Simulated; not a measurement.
**Al₂O₃: a faulty run and its cure**

Someone meant to compute Al₂O₃ with PBE, plane waves and PAW and wrote this input.

```yaml
crystal:
  lattice:
    - [1.500843248, 0.8665122532, 5.76671378]
    - [-1.500843248, 0.8665122532, 5.76671378]
    - [0.0, -1.7330245065, 5.76671378]
  atoms:
    - { symbol: Al, position: [0.80706128, 0.80706128, 0.80706128] }
    - { symbol: Al, position: [0.30673961, 0.30673961, 0.30673961] }
    - { symbol: O, position: [0.97182741, 0.97182741, 0.97182741] }
    - { symbol: O, position: [0.41787587, 0.41787587, 0.41787587] }
    - { symbol: O, position: [0.19349481, 0.19349481, 0.19349481] }
total_charge: -1
basis:
  ecutwfc: 420
kpoints:
  mp_grid: { grid: [12, 12, 12] }
hamiltonian:
  xc: pbe
scf:
  occupations: { method: fixed }
output:
  forces: true
  stress: true
  eigenvalues: true
```

Command:

```bash
dft run input.yaml --threads 1 --pin off --max-ram 2560MiB --backend cpu --events-out ev --progress --plain --runs-dir out
```

The program printed:

```text
Error: inconsistent input (scf.occupations.method, magnetization): a σ = 0 step fill (method: fixed, or a smearing width below the step floor) cannot realise an odd electron count (25) without a locked total moment — the per-k integer fill puts the same N_el/2 bands in each spin channel …
```

**Question.** Why did this happen?

**Answer.** The fault is a charge on a gapped cell under fixed occupations. An odd number of electrons can't fill whole bands in two equal spin channels. The cure is a smearing, or a spin lock.

Fix:

```diff
 scf:
-  occupations: { method: fixed }
+  occupations: { method: gaussian, width: 0.05 }
```

The mended run converges, with a pressure of 14.66 GPa, no gap.

Time of the mended run: 14 s on 1 thread of Intel(R) Xeon(R) Processor @ 2.70GHz, on a shared host, peak memory 0.45 GiB.